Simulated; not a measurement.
## Mo2N: the effect of target pressure

Crystal: Mo2N.

```xyz
3
Lattice="1.4408 0.8318 5.0021 -1.4408 0.8318 5.0021 0.0000 -1.6637 5.0021" Properties=species:S:1:pos:R:3 pbc="T T T"
Mo    0.0000    0.0000   11.3614
Mo    0.0000    0.0000    3.6449
N     0.0000    0.0000    0.0000
```

The cell comes from a database or a generator and needn't be the stable form of this composition.

Alike in all runs:

```yaml
Program: an electronic-structure code
Task: relaxation of cell and atoms
Functional: PBEsol
Potentials_or_basis: all-electron LAPW, scalar-relativistic
Basis_error_allowed: 0.002 eV/atom
k_mesh: 11 × 11 × 11
Occupations: fermi-dirac, width 0.05 eV
Spin: no spin polarisation
```

Each run relaxes the cell or the atoms first.

| target pressure | relaxed volume (Å³/atom) |
| --- | --- |
| 0 GPa | 11.74 |
| 5 GPa | 11.57 |
| 10 GPa | ? |
| 20 GPa | 11.13 |
| 30 GPa | 10.88 |

Problem. What does the run with target pressure 10 GPa give?

Solution. Relaxed volume 11.42 Å³/atom.

Worked out: In Murnaghan's law V^(-B') rises as a straight line in P. The other rows fit best with B' = 4.3, V0 = 11.74 Å³/atom and B0 = 334 GPa, which gives 11.41 Å³/atom at 10 GPa, against the run's 11.42.

Run times: 5 timed runs behind this (PBEsol cell relaxation; inputs of 3 atoms) took 2 to 2.4 min of wall time each (median 2.1 min), on 2 threads of Arm Neoverse V2. Launch command: `dft run input.yaml --threads 2 --pin off --max-ram 8192MiB --backend cpu --events-out ev --progress --plain --runs-dir out`. The hosts were shared, and the program was a development build.
